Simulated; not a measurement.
Input and command of a calculation (plane waves; scalar-relativistic PAW potentials unless the input names others):

```yaml
crystal:
  lattice:
    - [0.0, 2.2363427247, 2.2363427247]
    - [2.2363427247, 0.0, 2.2363427247]
    - [2.2363427247, 2.2363427247, 0.0]
  atoms:
    - { symbol: Ti, position: [0.0, 0.0, 0.0] }
    - { symbol: C, position: [0.5, 0.5, 0.5] }
kpoints:
  mp_grid: { grid: [16, 16, 16] }
hamiltonian:
  xc: pbe
  hubbard: { sites: [{ species: Ti, l: d, u_eff: 1.0 }], double_counting: fll }
scf:
  occupations: { method: gaussian, width: 0.1 }
output:
  forces: true
  eigenvalues: true
  stress: true
accuracy: low
```

```bash
dft run input.yaml --threads 1 --pin off --max-ram 2560MiB --backend cpu --events-out ev --progress --plain --runs-dir out
```

Abridged log:
```
Ti: projections on atomic orbitals take those of the free atom [Ne] 3s2 3p6 3d2 4s2, of charge +0.00 (hamiltonian.pseudopotentials.projection_atoms); the dataset's partial waves leave at most 4.1e-7 of an orbital's norm unspanned inside its sphere
C: projections on atomic orbitals take those of the free atom [He] 2s2 2p2, of charge +0.00 (hamiltonian.pseudopotentials.projection_atoms); the dataset's partial waves leave at most 3.7e-9 of an orbital's norm unspanned inside its sphere
Pseudopotentials: kind: paw
Pseudopotential: Ti, paw, valence charge 12, recommended cutoff 420 eV (normal)
Pseudopotential: C, paw, valence charge 4, recommended cutoff 420 eV (normal)
Functional definition: PBE
Crystal: 2 atoms, lattice volume = 22.369 Å³
Basis set: ecut = 420 eV, 411 PW (Γ), exchange–correlation on 48×48×48 points (8 copies of the dense FFT grid, shifted against one another)
Bands: 12, of which v1, the nominal top of the filled ones, is band 8 counted from 1 (7 counted from 0)
Symmetry: 48 space group operations
Space group: Fm-3m (ITA 225), of the structure as read, at distance tolerance 2.8e-5 Å
k-points: 145 of 4096
Initial density: superposition of atomic densities (chi_scale 0.1, normalization cell, long waves kept (reshape's long-wave potential 0.00 eV rms))
Initial wavefunctions: pseudopotential atomic-orbital guess
Functional: x = pbe(κ = 0.804, μ = 0.21951497), c = pbe(β = 0.06672455)
SCF iter   1: F=—  HF=-2752.309881 eV  |F-HF|=—  |Δ(HF+E_count)|=         —  Δρ=1.44e-1  dr2=6.47e0  ethr=3.10e-3  ⟨swp⟩=4.1  Hψ=8176  notcnv=0
SCF iter   2: F=—  HF=-2751.157387 eV  |F-HF|=—  |Δ(HF+E_count)|=    1.15e0  Δρ=4.02e-2  dr2=1.85e-1  ethr=3.10e-3  ⟨swp⟩=2.1  Hψ=4508  notcnv=0  defer=2
SCF iter   3: F=—  HF=-2751.163127 eV  |F-HF|=—  |Δ(HF+E_count)|=   5.74e-3  Δρ=1.68e-2  dr2=2.45e-2  ethr=1.15e-3  ⟨swp⟩=2.6  Hψ=3142  notcnv=0  defer=2
SCF iter   4: F=—  HF=-2751.180470 eV  |F-HF|=—  |Δ(HF+E_count)|=   1.73e-2  Δρ=4.62e-3  dr2=4.90e-3  ethr=1.53e-4  ⟨swp⟩=2.1  Hψ=2776  notcnv=0  defer=2
SCF iter   5: F=—  HF=-2751.179377 eV  |F-HF|=—  |Δ(HF+E_count)|=   1.09e-3  Δρ=6.95e-4  dr2=6.95e-5  ethr=3.06e-5  ⟨swp⟩=3.0  Hψ=3435  notcnv=0  defer=2
SCF iter   6: F=—  HF=-2751.179377 eV  |F-HF|=—  |Δ(HF+E_count)|=   3.86e-7  Δρ=2.63e-4  dr2=1.95e-5  ethr=4.34e-7  ⟨swp⟩=2.1  Hψ=2224  notcnv=0  defer=2
SCF iter   7: F=—  HF=-2751.179373 eV  |F-HF|=—  |Δ(HF+E_count)|=   3.85e-6  Δρ=3.27e-5  dr2=2.89e-7  ethr=1.22e-7  ⟨swp⟩=2.1  Hψ=2067  notcnv=0  defer=2
SCF iter   8: F=-2751.179373 eV  HF=-2751.179373 eV  |F-HF|=2.58e-10  |Δ(HF+E_count)|=   5.31e-8  Δρ=1.30e-6  dr2=4.52e-10  ethr=6.25e-10  ⟨swp⟩=5.0  Hψ=7477  notcnv=0
SCF 1 converged in 8 iterations: F = -2751.179373 eV  dr2 = 4.52e-10
SCF converged after 8 iterations
Free energy (F): -2751.179373 eV
Harris-Foulkes:  -2751.179373 eV  (|F-HF|=2.58e-10)
Internal energy: -2751.177257 eV  (E = F + TS)
E sigma→0 (E₀):  -2751.178315 eV
Entropy (-TS):   -0.002116 eV (-1.058 meV/atom)
Fermi energy:    13.243860 eV
--- Forces (eV/Å), atoms counted from 1 ---
  atom   1  Ti     0.00000000     0.00000000     0.00000000
  atom   2  C      0.00000000     0.00000000     0.00000000
--- Stress (GPa, compression-positive) ---
      -18.473146       0.000000       0.000000
        0.000000     -18.473146       0.000000
        0.000000       0.000000     -18.473146
  P = ⅓ Tr σ = -18.4731 GPa (-184.731 kbar)
Occupation matrices written to <dir>
```

Apart from outputs and empty bands, the input differs from a reference run on usual settings in hamiltonian.hubbard: not typed → {"sites": [{"species": "Ti", "l": "d", "u_eff": 1.0}], "double_counting": "fll"}; accuracy: not typed → "low"; basis.ecutwfc: 420 → not typed. The reference, at the same geometry (not necessarily relaxed), gave pressure -19.67 GPa, largest force 0.000 eV/Å, no gap on the mesh. This run converged in 8 SCF iterations (reference: 6) with an energy at zero smearing 479 meV/atom above the reference's (the Hamiltonian itself differs), pressure -18.47 GPa, largest force 0.000 eV/Å, no gap on the mesh. Its accuracy level is looser than usual. The Hamiltonian differs as well, so the change in the result can't be put down to that alone.

Time: 5.8 s on 1 thread of Intel(R) Xeon(R) Platinum 8259CL CPU @ 2.50GHz (Skylake/Cascade Lake) (shared host), peak memory 0.4 GiB.